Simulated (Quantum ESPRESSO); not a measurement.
# RbCl (Fm-3m) in Quantum ESPRESSO: reference runs

Reference runs on RbCl: the cell as given, and energy against volume gives the equilibrium volume and stiffness.

Everything below comes from runs of Quantum ESPRESSO 7.5. Logs are shortened: lines on timing, memory, paths and dates and some standing lists are left out, and cuts for length are marked.

## (1) The crystal as given

Symmetry: Fm-3m, No. 225, cubic system. Conventional cell: a = 6.548 Å, b = 6.548 Å, c = 6.548 Å, α = 90.00°, β = 90.00°, γ = 90.00°. Rb (site symmetry m-3m) is surrounded by 6 Cl at 3.27 Å. Around Cl (site symmetry m-3m) lie 6 Rb at 3.27 Å.

## (2) Single point, PBEsol

Input file pw.in:

```
&CONTROL
  calculation = 'scf'
  prefix = 'pwscf'
  outdir = './tmp'
  pseudo_dir = './pseudo'
  tprnfor = .true.
  tstress = .true.
  disk_io = 'low'
/
&SYSTEM
  ibrav = 0
  nat = 2
  ntyp = 2
  ecutwfc = 45
  ecutrho = 360
  nbnd = 14
  occupations = 'smearing'
  smearing = 'fd'
  degauss = 0.00367493
/
&ELECTRONS
  conv_thr = 4d-10
  electron_maxstep = 120
  mixing_beta = 0.5
/
ATOMIC_SPECIES
Rb    85.4678 rb_pbesol_v1.uspp.F.UPF
Cl    35.4500 cl_pbesol_v1.4.uspp.F.UPF
CELL_PARAMETERS angstrom
   0.0000000000    3.2740000000    3.2740000000
   3.2740000000    0.0000000000    3.2740000000
   3.2740000000    3.2740000000    0.0000000000
ATOMIC_POSITIONS crystal
Rb     0.0000000000    0.0000000000    0.0000000000
Cl     0.5000000000    0.5000000000    0.5000000000
K_POINTS automatic
7 7 7 0 0 0
```

Input file pp_density.in:

```
&INPUTPP
  prefix = 'pwscf'
  outdir = './tmp'
  filplot = 'density.dat'
  plot_num = 0
/
&PLOT
  nfile = 1
  filepp(1) = 'density.dat'
  iflag = 3
  output_format = 6
  fileout = 'density.cube'
/
```

Input file pp_potential.in:

```
&INPUTPP
  prefix = 'pwscf'
  outdir = './tmp'
  filplot = 'potential.dat'
  plot_num = 11
/
&PLOT
  nfile = 1
  filepp(1) = 'potential.dat'
  iflag = 3
  output_format = 6
  fileout = 'potential.cube'
/
```

Potentials or basis: GBRV 1.5 PBEsol.

On the command line:

```console
$ OMP_NUM_THREADS=1 mpirun -n 2 pw.x -nk 2 -in pw.in > pw.out
$ OMP_NUM_THREADS=1 mpirun -n 1 pp.x -in pp_density.in > pp_density.out
$ OMP_NUM_THREADS=1 mpirun -n 1 pp.x -in pp_potential.in > pp_potential.out
```

pw.out:

```text
This program is part of the open-source Quantum ESPRESSO suite
     for quantum simulation of materials; please cite
         "P. Giannozzi et al., J. Phys.:Condens. Matter 21 395502 (2009);
         "P. Giannozzi et al., J. Phys.:Condens. Matter 29 465901 (2017);
         "P. Giannozzi et al., J. Chem. Phys. 152 154105 (2020);
     in publications or presentations arising from this work. More details at

     Message from routine setup:
     using ibrav=0 with symmetry is DISCOURAGED, use correct ibrav instead

     K-points division:     npool     =       2
     Subspace diagonalization in iterative solution of the eigenvalue problem:
     a serial algorithm will be used

     G-vector sticks info
     --------------------
     sticks:   dense  smooth     PW     G-vecs:    dense   smooth      PW
     Sum        1903     955    283                54769    19339    3143

     Using Slab Decomposition

     bravais-lattice index     =            0
     lattice parameter (alat)  =       8.7497  a.u.
     unit-cell volume          =     473.6555 (a.u.)^3
     number of atoms/cell      =            2
     number of atomic types    =            2
     number of electrons       =        16.00
     number of Kohn-Sham states=           14
     kinetic-energy cutoff     =      45.0000  Ry
     charge density cutoff     =     360.0000  Ry
     scf convergence threshold =      4.0E-10
     mixing beta               =       0.5000
     number of iterations used =            8  plain     mixing
     Exchange-correlation= SLA  PW   PSX  PSC
                           (   1   4  10   8   0   0   0)

     celldm(1)=   8.749687  celldm(2)=   0.000000  celldm(3)=   0.000000
     celldm(4)=   0.000000  celldm(5)=   0.000000  celldm(6)=   0.000000

     crystal axes: (cart. coord. in units of alat)
               a(1) = (   0.000000   0.707107   0.707107 )
               a(2) = (   0.707107   0.000000   0.707107 )
               a(3) = (   0.707107   0.707107   0.000000 )

     reciprocal axes: (cart. coord. in units 2 pi/alat)
               b(1) = ( -0.707107  0.707107  0.707107 )
               b(2) = (  0.707107 -0.707107  0.707107 )
               b(3) = (  0.707107  0.707107 -0.707107 )

     PseudoPot. # 1 for Rb read from file:
     rb_pbesol_v1.uspp.F.UPF
     Pseudo is Ultrasoft + core correction, Zval =  9.0
     Generated by new atomic code, or converted to UPF format
     Using radial grid of  881 points,  6 beta functions with:
                l(1) =   0
                l(2) =   0
                l(3) =   1
                l(4) =   1
                l(5) =   2
                l(6) =   2
     Q(r) pseudized with  8 coefficients,  rinner =    1.900   1.900   1.900
                                                       1.900   1.900

     PseudoPot. # 2 for Cl read from file:
     cl_pbesol_v1.4.uspp.F.UPF
     Pseudo is Ultrasoft + core correction, Zval =  7.0
     Generated by new atomic code, or converted to UPF format
     Using radial grid of  909 points,  6 beta functions with:
                l(1) =   0
                l(2) =   0
                l(3) =   1
                l(4) =   1
                l(5) =   2
                l(6) =   2
     Q(r) pseudized with  8 coefficients,  rinner =    1.300   1.300   1.300
                                                       1.300   1.300

     atomic species   valence    mass     pseudopotential
     Rb                9.00    85.46780     Rb( 1.00)
     Cl                7.00    35.45000     Cl( 1.00)

     48 Sym. Ops., with inversion, found

   Cartesian axes

     site n.     atom                  positions (alat units)
         1        Rb     tau(   1) = (   0.0000000   0.0000000   0.0000000  )
         2        Cl     tau(   2) = (   0.7071068   0.7071068   0.7071068  )

     number of k points=    20  Fermi-Dirac smearing, width (Ry)=  0.0037
                       cart. coord. in units 2pi/alat
        k(    1) = (   0.0000000   0.0000000   0.0000000), wk =   0.0058309
        k(    2) = (   0.1010153   0.1010153  -0.1010153), wk =   0.0466472
        k(    3) = (   0.2020305   0.2020305  -0.2020305), wk =   0.0466472
        k(    4) = (   0.3030458   0.3030458  -0.3030458), wk =   0.0466472
        k(    5) = (   0.2020305  -0.0000000   0.0000000), wk =   0.0349854
        k(    6) = (   0.3030458   0.1010153  -0.1010153), wk =   0.1399417
        k(    7) = (   0.4040610   0.2020305  -0.2020305), wk =   0.1399417
        k(    8) = (  -0.2020305  -0.4040610   0.4040610), wk =   0.1399417
        k(    9) = (  -0.1010153  -0.3030458   0.3030458), wk =   0.1399417
        k(   10) = (  -0.0000000  -0.2020305   0.2020305), wk =   0.0699708
        k(   11) = (   0.4040610  -0.0000000   0.0000000), wk =   0.0349854
        k(   12) = (   0.5050763   0.1010153  -0.1010153), wk =   0.1399417
        k(   13) = (  -0.1010153  -0.5050763   0.5050763), wk =   0.1399417
        k(   14) = (   0.0000000  -0.4040610   0.4040610), wk =   0.0699708
        k(   15) = (   0.6060915  -0.0000000   0.0000000), wk =   0.0349854
        k(   16) = (  -0.0000000  -0.6060915   0.6060915), wk =   0.0699708
        k(   17) = (   0.4040610   0.2020305   0.0000000), wk =   0.1399417
        k(   18) = (  -0.2020305  -0.4040610   0.6060915), wk =   0.2798834
        k(   19) = (  -0.1010153  -0.5050763   0.7071068), wk =   0.1399417
        k(   20) = (   0.0000000  -0.4040610   0.6060915), wk =   0.1399417

     Dense  grid:    54769 G-vectors     FFT dimensions: (  54,  54,  54)

     Smooth grid:    19339 G-vectors     FFT dimensions: (  40,  40,  40)

     Initial potential from superposition of free atoms

     starting charge      15.4942, renormalised to      16.0000

     negative rho (up, down):  8.716E-02 0.000E+00
     Starting wfcs are   14 randomized atomic wfcs

     Self-consistent Calculation

     iteration #  1     ecut=    45.00 Ry     beta= 0.50
     Davidson diagonalization with overlap
     ethr =  1.00E-02,  avg # of iterations =  4.5

     Threshold (ethr) on eigenvalues was too large:
     Diagonalizing with lowered threshold

     Davidson diagonalization with overlap
     ethr =  4.67E-04,  avg # of iterations =  1.9

     negative rho (up, down):  8.457E-02 0.000E+00

     total energy              =     -86.59609990 Ry
     estimated scf accuracy    <       0.07575332 Ry

     iteration #  2     ecut=    45.00 Ry     beta= 0.50
     Davidson diagonalization with overlap
     ethr =  4.73E-04,  avg # of iterations =  2.0

     negative rho (up, down):  8.430E-02 0.000E+00

     total energy              =     -86.60920479 Ry
     estimated scf accuracy    <       0.00561791 Ry

     iteration #  3     ecut=    45.00 Ry     beta= 0.50
     Davidson diagonalization with overlap
     ethr =  3.51E-05,  avg # of iterations =  3.3

     negative rho (up, down):  8.438E-02 0.000E+00

     total energy              =     -86.60965989 Ry
     estimated scf accuracy    <       0.00071155 Ry

     iteration #  4     ecut=    45.00 Ry     beta= 0.50
     Davidson diagonalization with overlap
     ethr =  4.45E-06,  avg # of iterations =  3.8

     negative rho (up, down):  8.434E-02 0.000E+00

     total energy              =     -86.60972803 Ry
     estimated scf accuracy    <       0.00006400 Ry

     iteration #  5     ecut=    45.00 Ry     beta= 0.50
     Davidson diagonalization with overlap
     ethr =  4.00E-07,  avg # of iterations =  2.2

     negative rho (up, down):  8.423E-02 0.000E+00

     total energy              =     -86.60973687 Ry
     estimated scf accuracy    <       0.00000063 Ry

     iteration #  6     ecut=    45.00 Ry     beta= 0.50
     Davidson diagonalization with overlap
     ethr =  3.97E-09,  avg # of iterations =  4.3

     negative rho (up, down):  8.414E-02 0.000E+00

     total energy              =     -86.60973809 Ry
     estimated scf accuracy    <       0.00000012 Ry

     iteration #  7     ecut=    45.00 Ry     beta= 0.50
     Davidson diagonalization with overlap
     ethr =  7.48E-10,  avg # of iterations =  2.0

     negative rho (up, down):  8.413E-02 0.000E+00

     total energy              =     -86.60973813 Ry
     estimated scf accuracy    <          8.5E-10 Ry

     iteration #  8     ecut=    45.00 Ry     beta= 0.50
     Davidson diagonalization with overlap
     ethr =  5.33E-12,  avg # of iterations =  4.0

     negative rho (up, down):  8.413E-02 0.000E+00

     total energy              =     -86.60973813 Ry
     estimated scf accuracy    <          4.2E-10 Ry

     iteration #  9     ecut=    45.00 Ry     beta= 0.50
     Davidson diagonalization with overlap
     ethr =  2.60E-12,  avg # of iterations =  2.0

     negative rho (up, down):  8.413E-02 0.000E+00

     End of self-consistent calculation

          k = 0.0000 0.0000 0.0000 (  2421 PWs)   bands (ev):

   -22.7456 -10.8819  -6.7994  -6.7994  -6.7994   1.0985   1.0985   1.0985
     5.9906   9.0060   9.0060   9.0060   9.9827   9.9827

          k = 0.1010 0.1010-0.1010 (  2412 PWs)   bands (ev):

   -22.7423 -10.8950  -6.8019  -6.8019  -6.7936   0.8895   1.0265   1.0265
     6.4706   8.8549   9.2648   9.2648  10.2932  10.2932

          k = 0.2020 0.2020-0.2020 (  2430 PWs)   bands (ev):

   -22.7348 -10.9243  -6.8073  -6.8073  -6.7807   0.4944   0.8726   0.8726
     7.5854   8.7791  10.0023  10.0023  11.1184  11.1184

          k = 0.3030 0.3030-0.3030 (  2428 PWs)   bands (ev):

   -22.7288 -10.9476  -6.8115  -6.8115  -6.7707   0.2259   0.7561   0.7561
     8.5854   8.9660  11.0005  11.0005  12.0927  12.0927

          k = 0.2020-0.0000 0.0000 (  2421 PWs)   bands (ev):

   -22.7412 -10.8944  -6.8200  -6.8200  -6.7749   0.7709   1.0671   1.0671
     6.5644   8.4777   9.5401   9.5401  10.1534  10.6013

          k = 0.3030 0.1010-0.1010 (  2418 PWs)   bands (ev):

   -22.7352 -10.9073  -6.8353  -6.8320  -6.7868   0.5430   0.9434   0.9823
     7.3728   8.2710  10.1340  10.2755  10.6063  11.2765

          k = 0.4041 0.2020-0.2020 (  2405 PWs)   bands (ev):

   -22.7288 -10.9236  -6.8422  -6.8364  -6.8078   0.3731   0.7840   0.8436
     8.3764   8.5998  10.7926  11.2078  11.5775  11.6822

          k =-0.2020-0.4041 0.4041 (  2409 PWs)   bands (ev):

   -22.7268 -10.9312  -6.8716  -6.8224  -6.7923   0.2993   0.7549   0.7793
     8.7120   8.9950  10.9695  11.1812  11.6349  12.7559

          k =-0.1010-0.3030 0.3030 (  2420 PWs)   bands (ev):

   -22.7307 -10.9246  -6.8743  -6.8038  -6.7754   0.3845   0.7762   0.9079
     8.1157   8.7089  10.2154  10.8053  11.1555  11.9942

          k =-0.0000-0.2020 0.2020 (  2425 PWs)   bands (ev):

   -22.7376 -10.9085  -6.8428  -6.7947  -6.7765   0.6314   0.8945   1.0286
     7.0997   8.6324   9.4995  10.0167  10.5249  10.9822

          k = 0.4041-0.0000 0.0000 (  2421 PWs)   bands (ev):

   -22.7316 -10.8863  -6.8664  -6.8664  -6.8520   0.5324   1.0183   1.0183
     7.6697   7.6901  10.5935  10.9792  10.9792  11.5228

          k = 0.5051 0.1010-0.1010 (  2415 PWs)   bands (ev):

   -22.7267 -10.8766  -6.9410  -6.8775  -6.8717   0.5842   0.9046   0.9523
     7.6623   8.5137  11.0882  11.1495  11.7130  11.9130

          k =-0.1010-0.5051 0.5051 (  2395 PWs)   bands (ev):

   -22.7242 -10.8858  -6.9868  -6.8604  -6.8439   0.5672   0.8038   0.8392
     8.1673   9.3301  10.6317  10.8648  11.7107  12.2143

          k = 0.0000-0.4041 0.4041 (  2407 PWs)   bands (ev):

   -22.7260 -10.9073  -6.9568  -6.8277  -6.8011   0.4124   0.7627   0.8811
     8.5857   8.9619  10.4123  10.8936  11.3659  12.8141

          k = 0.6061-0.0000 0.0000 (  2418 PWs)   bands (ev):

   -22.7241 -10.8412  -7.0432  -6.9039  -6.9039   0.7193   0.9982   0.9982
     7.2324   8.8241  10.9951  11.0306  11.7250  12.6324

          k =-0.0000-0.6061 0.6061 (  2414 PWs)   bands (ev):

   -22.7230 -10.8451  -7.0636  -6.8964  -6.8918   0.7850   0.8717   0.9470
     7.4417   9.4607  10.2896  11.2206  11.3758  12.5724

          k = 0.4041 0.2020 0.0000 (  2421 PWs)   bands (ev):

   -22.7298 -10.9040  -6.8943  -6.8443  -6.8064   0.4697   0.8324   0.9665
     8.1112   8.1514  10.7618  10.8117  11.2371  11.7403

          k =-0.2020-0.4041 0.6061 (  2413 PWs)   bands (ev):

   -22.7254 -10.9009  -6.9260  -6.9010  -6.7914   0.4658   0.7772   0.8604
     8.5155   8.8363  10.5709  11.1599  11.7288  12.3758

          k =-0.1010-0.5051 0.7071 (  2417 PWs)   bands (ev):

   -22.7238 -10.8624  -7.0140  -6.9357  -6.8308   0.6901   0.8198   0.9375
     7.7583   9.2056  10.3010  11.2524  11.6475  12.5485

          k = 0.0000-0.4041 0.6061 (  2401 PWs)   bands (ev):

   -22.7232 -10.8731  -7.0069  -6.9477  -6.7943   0.6100   0.8373   0.8488
     8.3767   9.0669  10.3925  10.5560  12.3680  12.4664

     the Fermi energy is     4.1742 ev

!    total energy              =     -86.60973813 Ry
     estimated scf accuracy    <          3.9E-11 Ry
     smearing contrib. (-TS)   =       0.00000000 Ry
     internal energy E=F+TS    =     -86.60973813 Ry

     The total energy is F=E-TS. E is the sum of the following terms:
     one-electron contribution =     -20.43442064 Ry
     hartree contribution      =      15.51882910 Ry
     xc contribution           =     -22.42933656 Ry
     ewald contribution        =     -59.26481003 Ry

     convergence has been achieved in   9 iterations

     negative rho (up, down):  8.413E-02 0.000E+00

     Forces acting on atoms (cartesian axes, Ry/au):

     atom    1 type  1   force =    -0.00000000   -0.00000000    0.00000000
     atom    2 type  2   force =     0.00000000    0.00000000   -0.00000000

     Total force =     0.000000     Total SCF correction =     0.000000

     Computing stress (Cartesian axis) and pressure

     negative rho (up, down):  8.413E-02 0.000E+00
          total   stress  (Ry/bohr**3)                   (kbar)     P=       -0.56
  -0.00000382  -0.00000000   0.00000000           -0.56       -0.00        0.00
  -0.00000000  -0.00000382  -0.00000000           -0.00       -0.56       -0.00
   0.00000000   0.00000000  -0.00000382            0.00        0.00       -0.56

=------------------------------------------------------------------------------=
   JOB DONE.
=------------------------------------------------------------------------------=
```

It took 15 s on 2 MPI ranks of Arm Neoverse V1, shared host; peak memory 0.32 GiB.

Results:

* Free energy: -1178.3855 eV
* Pressure: -0.1 GPa
* Band gap on the k mesh: 4.89 eV, direct

Caveat: an odd mesh through Γ misses points on the zone boundary, where band edges often lie.

## (3) Single point, PBEsol, 32.99 Å³/atom

Changes to pw.in since step 2:

```diff
@@ -5,5 +5,4 @@
   pseudo_dir = './pseudo'
-  tprnfor = .true.
   tstress = .true.
-  disk_io = 'low'
+  disk_io = 'nowf'
 /
@@ -29,5 +28,5 @@
 CELL_PARAMETERS angstrom
-   0.0000000000    3.2740000000    3.2740000000
-   3.2740000000    0.0000000000    3.2740000000
-   3.2740000000    3.2740000000    0.0000000000
+   0.0000000000    3.2071649199    3.2071649199
+   3.2071649199    0.0000000000    3.2071649199
+   3.2071649199    3.2071649199    0.0000000000
 ATOMIC_POSITIONS crystal
```

Potentials or basis: GBRV 1.5 PBEsol.

On the command line:

```console
$ OMP_NUM_THREADS=1 mpirun -n 2 pw.x -nk 2 -in pw.in > pw.out
```

Run time: 10 s. Hardware: 2 MPI ranks of Arm Neoverse V1, shared host; peak memory 0.3 GiB.

Results (log left out):

```yaml
Free_energy: -1178.3723 eV
Pressure: 1.1 GPa
Band_gap_on_the_k_mesh: 5.08 eV, direct
```

[end of part 1 of 2]
